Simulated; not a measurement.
The system is YN.

```
CELL_PARAMETERS angstrom
0.00000 2.64799 2.64799
2.64799 0.00000 2.64799
2.64799 2.64799 0.00000
ATOMIC_POSITIONS crystal
Y 0.00000 0.00000 0.00000
N 0.25000 0.25000 0.25000
```

The cell comes from a database or a generator and needn't be the stable form of this composition.

Base run:

```yaml
Program: an electronic-structure code
Functional: HSE06 form with a typed share of exact exchange
Potentials_or_basis: built-in PAW
Cutoff: "420 eV (not typed: the program's choice for these potentials)"
k_mesh: 5 × 5 × 5
Occupations: fermi-dirac, width 0.05 eV
Spin: no spin polarisation
```

Its results: band gap on the k mesh 2.43 eV, indirect (least direct gap 2.69 eV); pressure -1.4 GPa.

Task: After a change of settings the same cell gave: band gap on the k mesh 3.47 eV, indirect (least direct gap 3.80 eV); pressure -3.1 GPa. Which change was it?
A. share of exact exchange from 0.05 to 0.15
B. share of exact exchange from 0.05 to 0.25
C. share of exact exchange from 0.05 to 0.4
D. share of exact exchange from 0.05 to 0.3

Result: D.

Caveats: odd divisions of the mesh miss points on the zone boundary, where band edges often lie, so the gap on the mesh can be too wide; the PAW data sets come from PBE, with cores solved anew for the run's functional, which leaves a small shift of forces and pressure; the thresholds are loose for stress.

Timing: 8 timed runs behind this (inputs of 2 atoms) took 16 to 23 s of wall time each (median 16 s), on 2 threads of Intel Xeon at 2.7 GHz. Launch command: `dft run input.yaml --threads 2 --pin off --max-ram 5632MiB --backend cpu --events-out ev --progress --plain --runs-dir out`. The hosts were shared, so the times are rough. The program was a development build.
